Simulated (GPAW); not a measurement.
The system is CuO.

```
CELL_PARAMETERS angstrom
4.16094 0.00000 0.00000
0.00000 4.16094 0.00000
0.00000 0.00000 3.88764
ATOMIC_POSITIONS crystal
Cu 0.50000 0.00000 0.50000
Cu 0.00000 0.50000 0.50000
Cu 0.00000 0.00000 0.00000
O 0.00000 0.00000 0.50000
O 0.50000 0.00000 0.00000
O 0.00000 0.50000 0.00000
```

Measurements of this composition are mostly on another form, of space group No. 15.

Program: GPAW 26.7.0. Alike in all runs: task band structure; no spin polarisation; cell as given; k mesh 4 × 4 × 4; cutoff (eV) 800; smearing fermi-dirac 0.05 eV; the mesh is coarse, so values aren't converged.

Problem. Order these runs on this cell by their pressure, lowest first.
A. level SCAN; potentials or basis GPAW PAW data sets (gpaw-data 1.2.1), pw
B. level RPBE; potentials or basis the program's PAW data sets (release 1.2.1) made for this functional, pw
C. level LDA; potentials or basis the program's PAW data sets (release 1.2.1) made for this functional, pw

Solution. C (-10.0 GPa), A (-3.8 GPa), B (9.1 GPa).

Caveats: all runs use coarse meshes; with this Cu data set, volumes or pressures lay over 1.5 % or 2 GPa off other programs in two to four cells of ten; an odd number of electrons without spin polarisation forces a metal; a magnetic or distorted state may lie lower; the run has no spin polarisation; the PAW data sets were made with another functional, which shifts forces and pressure a little (some runs).

Runs at the PBE level aren't shown here.

Wall times with 6 atoms in the input: RPBE band structure, 4.2 min; LDA band structure, 4.5 min; SCAN band structure, 11 min. They ran on one thread of Arm Neoverse V2. This isn't a like-for-like benchmark. The hosts were shared, so the times are rough.
